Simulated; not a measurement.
**Work and stress of cleavage in V₃Pt**

All numbers below come from DFT PBE, scalar-relativistic, plane waves, PAW. The runs took a 420 eV cutoff, a Γ-centred 12×12×4 mesh and Gaussian smearing (0.15 eV). Spin–orbit coupling is left out, which can shift energies with elements as heavy as these. No spin polarisation. Energies are free energies at this smearing, counted from the undisturbed cell; pressure is positive in compression.

The starting cell (relaxed at this level; with this scan's settings it stands at 0.1 GPa; it needn't be the usual structure):

```
V Pt
1.0
     0.00000   -3.83004    0.00000
     0.00000    0.00000   -3.83004
    11.49012    0.00000    0.00000
V Pt
9 3
Direct
  0.50000 0.50000 0.24998
  0.50000 0.50000 0.58332
  0.50000 0.50000 0.91665
  0.00000 0.50000 0.08332
  0.00000 0.50000 0.41665
  0.00000 0.50000 0.74998
  0.50000 0.00000 0.08332
  0.50000 0.00000 0.41665
  0.50000 0.00000 0.74998
  0.00000 0.00000 0.24998
  0.00000 0.00000 0.58332
  0.00000 0.00000 0.91665
```

The cut lies on the cell's a–b face, a (1 0 0) plane (indices in the standard cell, whose axes needn't be the Cartesian ones shown) of area 14.67 Å², between layers 1.92 Å apart. Vector c is lengthened by d along the normal with the atoms' Cartesian places fixed: one unrelaxed cut a cell. The traction is positive where the two halves pull on each other.

| d (Å) | energy (J/m²) | traction (GPa) |
| --- | --- | --- |
| 0.00 | 0.00 | -0.1 |
| 0.50 | 0.89 | 29.2 |
| 1.00 | 2.40 | 28.3 |
| 2.00 | 4.35 | 11.4 |
| 3.00 | 4.99 | 3.0 |
| 6.00 | 5.17 | 0.0 |

Q: What are the work of separation and the cleavage stress, and do they fit the universal binding curve?

A: The energy levels off near W ≈ 5.17 J/m² (the traction is down to 0.0 GPa), the energy of the two unrelaxed faces, 2.58 J/m² each on average. The largest sampled traction is 29.2 GPa at d = 0.50 Å, and a parabola through it and its two neighbours peaks at σ_max ≈ 32.5 GPa, d ≈ 0.74 Å. The curve E = W[1 − (1 + d/ℓ)exp(−d/ℓ)] peaks in traction at d = ℓ with σ_max = W/(eℓ); with 1 J/m² per Å = 10 GPa this W and σ_max give ℓ = 0.59 Å. A parabola through that curve at the same three d peaks at 0.69 Å, against 0.74 Å here, a fair fit. Real crystals break at far lower stress, because cracks concentrate it, and on the plane of lowest W, which needn't be this one.

The cut is rigid; relaxing the faces lowers these energies and usually the stresses.

In a metal these slopes depend on the k mesh and the smearing.

Cost: 6 runs of about 23 core-minutes in all, on Arm Neoverse V1 (shared hosts).